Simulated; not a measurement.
Input and command of a calculation (plane waves; scalar-relativistic PAW potentials unless the input names others):

```yaml
crystal:
  lattice:
    - [3.427899155, 0.0, 0.0]
    - [-1.7139495775, 2.9686477498, 0.0]
    - [0.0, 0.0, 4.3240729328]
  atoms:
    - { symbol: Mg, position: [0.6666666667, 0.3333333333, 0.75] }
    - { symbol: Mg, position: [0.3333333333, 0.6666666667, 0.25] }
    - { symbol: O, position: [0.6666666667, 0.3333333333, 0.25] }
    - { symbol: O, position: [0.3333333333, 0.6666666667, 0.75] }
basis:
  ecutwfc: 500
kpoints:
  mp_grid: { grid: [12, 12, 6] }
hamiltonian:
  xc: r2scan
scf:
  occupations: { method: fermi_dirac, width: 2.0 }
  max_iter: 100
output:
  forces: true
  eigenvalues: true
  stress: true
```

```bash
dft run input.yaml --threads 1 --pin off --max-ram 2560MiB --backend cpu --events-out ev --progress --plain --runs-dir out
```

Abridged log:
```
Basis set: ecut = 500 eV, 1119 PW (Γ), exchange–correlation on 100×100×128 points (64 copies of the dense FFT grid, shifted against one another)
Bands: 41, of which v1, the nominal top of the filled ones, is band 16 counted from 1 (15 counted from 0)
Symmetry: 24 space group operations
k-points: 76 of 864
SCF iter   1: F=—  HF=-4998.763675 eV  |F-HF|=—  |Δ(HF+E_count)|=         —  Δρ=2.01e-2  dr2=2.25e-1  dr2_τ=7.45e-2  ethr=1.77e-3  ⟨swp⟩=6.3  Hψ=14076  notcnv=0
SCF iter   2: F=—  HF=-4998.917505 eV  |F-HF|=—  |Δ(HF+E_count)|=   1.54e-1  Δρ=1.37e-2  dr2=5.61e-2  dr2_τ=1.23e-2  ethr=7.04e-4  ⟨swp⟩=3.0  Hψ=6072  notcnv=0
SCF iter   3: F=—  HF=-4998.900852 eV  |F-HF|=—  |Δ(HF+E_count)|=   1.67e-2  Δρ=3.19e-3  dr2=7.37e-3  dr2_τ=1.94e-4  ethr=1.75e-4  ⟨swp⟩=2.0  Hψ=3711  notcnv=0
SCF iter   4: F=—  HF=-4998.902788 eV  |F-HF|=—  |Δ(HF+E_count)|=   1.94e-3  Δρ=8.29e-4  dr2=4.72e-4  dr2_τ=7.37e-6  ethr=2.30e-5  ⟨swp⟩=2.2  Hψ=3812  notcnv=0
SCF iter   5: F=—  HF=-4998.903271 eV  |F-HF|=—  |Δ(HF+E_count)|=   4.83e-4  Δρ=3.34e-4  dr2=4.94e-5  dr2_τ=2.76e-6  ethr=1.48e-6  ⟨swp⟩=2.0  Hψ=4281  notcnv=0
SCF iter   6: F=—  HF=-4998.903298 eV  |F-HF|=—  |Δ(HF+E_count)|=   2.71e-5  Δρ=7.14e-5  dr2=2.28e-6  dr2_τ=2.04e-7  ethr=1.54e-7  ⟨swp⟩=2.0  Hψ=4314  notcnv=0
SCF iter   7: F=-4998.903299 eV  HF=-4998.903299 eV  |F-HF|=4.34e-8  |Δ(HF+E_count)|=   6.92e-7  Δρ=1.19e-5  dr2=5.57e-8  dr2_τ=3.71e-9  ethr=3.13e-10  ⟨swp⟩=5.2  Hψ=13570  notcnv=0
SCF 1 converged in 7 iterations: F = -4998.903299 eV  dr2 = 5.57e-8
SCF converged after 7 iterations
Free energy (F): -4998.903299 eV
Harris-Foulkes:  -4998.903299 eV  (|F-HF|=4.34e-8)
Internal energy: -4990.539479 eV  (E = F + TS)
E sigma→0 (E₀):  -4994.721389 eV
Entropy (-TS):   -8.363820 eV (-2090.955 meV/atom)
Fermi energy:    9.571059 eV
--- Forces (eV/Å), atoms counted from 1 ---
  atom   1  Mg     0.00000000     0.00000000     0.00000000
  atom   2  Mg     0.00000000     0.00000000     0.00000000
  atom   3  O      0.00000000     0.00000000     0.00000000
  atom   4  O      0.00000000     0.00000000     0.00000000
--- Stress (GPa, compression-positive) ---
       19.100398       0.000000       0.000000
        0.000000      19.100398       0.000000
        0.000000       0.000000       9.414561
  P = ⅓ Tr σ = 15.8718 GPa (158.718 kbar)
```

Task: What should be changed?

Result: The fault is a smearing of electronvolts (scf.occupations: {"method": "gaussian", "width": 0.05} → {"method": "fermi_dirac", "width": 2.0}, the first being the value of the sound run). Setting it back cures it. The run converged all the same, with an energy at zero smearing 416 meV/atom above the reference's, pressure 15.87 GPa, largest force 0.000 eV/Å, gap on the mesh 4.41 eV, so convergence alone doesn't show that an input is right. A reference run from the same start on usual settings converged with pressure 0.39 GPa, largest force 0.000 eV/Å, gap on the mesh 4.05 eV.

Time: 14 s on 1 thread of Arm Neoverse V2, with other jobs on the host, peak memory 0.44 GiB.